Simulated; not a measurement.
## ZrS2: Ti on a Zr site

These are results of DFT PBE, scalar-relativistic, plane waves, PAW, not measurements. (420 eV cutoff, 2×2×2 k-mesh, Gaussian smearing of 0.01 eV, collinear spin)

Host crystal, relaxed:

```xyz
3
Lattice="3.6852 0.0000 0.0000 -1.8426 3.1915 0.0000 0.0000 0.0000 6.7579" Properties=species:S:1:pos:R:3 pbc="T T T"
Zr    0.0000    0.0000    0.0000
S     1.8426    1.0638    5.3096
S     0.0000    2.1277    1.4483
```

Supercell of 12 atoms, rows in host cell vectors: 0 0 1; -2 -2 0; 2 0 0. Atoms relax at the host's cell, keeping the symmetry that the supercell leaves at the site. The cell is small, so energies carry finite-size errors of tenths of an eV. The host's Kohn–Sham gap is 1.14 eV. Atoms are taken from and returned to the elements' standard states. Charged cells are corrected for image charges with the computed static dielectric tensor (mean 36.6) and aligned with the host's potential at far atoms (alignment terms reach 0.45 eV; the program doubts the alignment in some charges, where it is up to 0.45 eV). No band-filling term is added, and the Fermi level counts from the host's valence band top.

Starting moments were lost in some runs.

Defect: Ti on a Zr site at (0.000, 0.000, 0.000) of the host cell.

Problem. What is the formation energy of the neutral defect?

Solution. 1.05 eV.

Problem. Does the neutral defect carry a moment, and how do its surroundings relax?

Solution. It adds no moment. The nearest neighbours before are 6 S at 2.57 Å; after relaxation the atoms near the site are 6 S at 2.48 Å; the largest move is 0.10 Å.

Problem. Charges +1, 0, -1 were computed. Which is stable where in the gap?

Solution. Among the charges computed the stable one is +1 at the valence band top, changing to 0 at 0.01 eV. In charge -1 the extra carrier would gain by moving to a band edge of the host, so it isn't bound in the gap. In charge +1 the cell has partly filled bands: a level of the defect may be part filled, the carrier may sit in the host's bands, or levels may cross between the k points, so transitions that involve it are doubtful. Without the alignment that the program doubts, the level (+1/0) would lie at -0.39 eV, outside the gap, so these runs don't decide whether the defect changes charge there. Without the alignment that the program doubts, the level (0/-1) would lie at 0.69 eV, inside the gap, so these runs don't decide whether the defect changes charge there. Levels between neighbouring charges: (+1/0) 0.01 eV, (0/-1) 1.14 eV.

Run times: 7 of the runs behind this (inputs of 2 to 32 atoms) took 1.1 to 31 s of wall time each (median 21 s), on 1 to 10 threads of various Arm Neoverse and Intel Xeon processors (where recorded). Among them: PBE single point, 1.1 s on 4 threads; PBE relaxation (3 runs), 21 to 31 s each on 4 threads. Launch command of the longest: `dft run input.yaml --threads 4 --pin off --max-ram 8192MiB --backend cpu --events-out ev --progress --plain --runs-dir out`. Each time covers all that its run computed. Some machines were shared, and the program was a development build.
